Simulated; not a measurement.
ZrRu under compression and expansion

```
Zr Ru
1.0
     3.25000    0.00000    0.00000
     0.00000    3.25000    0.00000
     0.00000    0.00000    3.25000
Zr Ru
1 1
Direct
  0.50000 0.50000 0.50000
  0.00000 0.00000 0.00000
```

The geometry is COD entry 1539013, unchecked; take it as a test cell.

All numbers are computed: DFT, PBEsol, all-electron LAPW, scalar-relativistic; DFT, PBEsol, PAW with the program's default frozen-core files, scalar-relativistic.

For LAPW: a Γ-centred 13×13×13 k mesh, Fermi–Dirac smearing of 0.08 eV, basis error target 0.25 meV/atom, no spin polarisation. PAW takes a cutoff of 420 eV at this cell (files made with PBE, cores remade for this functional). The runs share mesh, smearing and spin set-up. Plane-wave (PAW) pressures include the program's estimate of the Pulay term.

The cell above is scaled evenly, with fractional coordinates and shape held.

| V/V(cell) | V (Å³/atom) | P, LAPW (GPa) | P, PAW (GPa) | free energy over the lowest listed, PAW (meV/atom) |
| --- | --- | --- | --- | --- |
| 0.9400 | 16.134 | 9.95 | 9.95 | 22.3 |
| 0.9600 | 16.478 | 5.12 | 5.12 | 6.2 |
| 0.9800 | 16.821 | 0.76 | 0.76 | 0.0 |
| 0.9900 | 16.992 | -1.25 | -1.25 | 0.3 |
| 1.0000 | 17.164 | -3.16 | -3.16 | 2.6 |
| 1.0100 | 17.336 | -4.97 | -4.97 | 7.0 |
| 1.0200 | 17.507 | -6.69 | -6.69 | 13.3 |
| 1.0400 | 17.851 | -9.87 | -9.86 | 31.1 |
| 1.0600 | 18.194 | -12.72 | -12.72 | 55.3 |

What do Birch–Murnaghan fits to the pressures give?

LAPW: V0 = 16.88 Å³/atom, B0 = 199 GPa, B0′ = 4.2; PAW: V0 = 16.88 Å³/atom, B0 = 199 GPa, B0′ = 4.2.

PAW's V0 lies 0.00 % from the all-electron value and its B0 0.0 %. Symmetry fixes shape and coordinates here, so this is the relaxed modulus.

Cost: 18 timed runs behind this (inputs of 2 atoms) took 4 to 66 s of wall time each (median 20 s), on one thread of Intel Xeon 6975P-C (Granite Rapids) or Intel Xeon Platinum 8488C (Sapphire Rapids). Launch command: `dft run input.yaml --threads 1 --pin off --max-ram 3072MiB --backend cpu --events-out ev --progress --plain --runs-dir out`. The hosts were shared, and the program was a development build.
